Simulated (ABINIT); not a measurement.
Crystal: SnPt.

```
CELL_PARAMETERS angstrom
4.10140 0.00000 0.00000
-2.05070 3.55192 0.00000
0.00000 0.00000 5.44050
ATOMIC_POSITIONS crystal
Pt 0.00000 0.00000 0.50000
Pt 0.00000 0.00000 0.00000
Sn 0.66667 0.33333 0.75000
Sn 0.33333 0.66667 0.25000
```

```yaml
Program: ABINIT 10.8.3 (patched build)
Task: relaxation of cell and atoms
Functional: PBE
Dispersion: D3
Potentials_or_basis: JTH PAW PBE v2.0
Cutoff: 599 eV
k_mesh: 5 × 5 × 3
Occupations: fermi-dirac, width 0.05 eV
Spin: no spin polarisation
```

At the start: pressure 2.6 GPa; volume 19.81 Å³/atom.

Problem. Where does the relaxation end?

Solution. Over 3 steps the energy falls by 2.9 meV/atom and the volume is 20.16 Å³/atom (+1.8 %); space group P6_3/mmc (No. 194, to 0.05 Å).

The path:
| step | energy change (eV) | largest force (eV/Å) | pressure (GPa) | volume (Å³) |
| --- | --- | --- | --- | --- |
| 1 | 0.0000 | 0.0000 | 2.56 | 79.26 |
| 2 | -0.0078 | 0.0000 | 1.41 | 79.88 |
| 3 | -0.0114 | 0.0000 | 0.06 | 80.66 |

Final structure:
```xyz
4
Lattice="4.1236 0.0000 0.0000 -2.0618 3.5712 0.0000 0.0000 0.0000 5.4772" Properties=species:S:1:pos:R:3 pbc="T T T"
Pt    0.0000    0.0000    2.7386
Pt    0.0000    0.0000    0.0000
Sn    2.0618    1.1904    4.1079
Sn    0.0000    2.3808    1.3693
```

Caveat: the k mesh is coarse (spacing up to 0.38 Å⁻¹), so the values aren't converged; pairwise dispersion overbinds metals, which lowers pressure and volume.

Cost: the PBE+D3 cell relaxation behind this (4 atoms in its input) needed 88 s of wall time on one thread of AMD EPYC 9R45 (Zen 5). Launch command: `abinit run.abi > log 2>&1`. The host was shared with other jobs, which can slow a run.
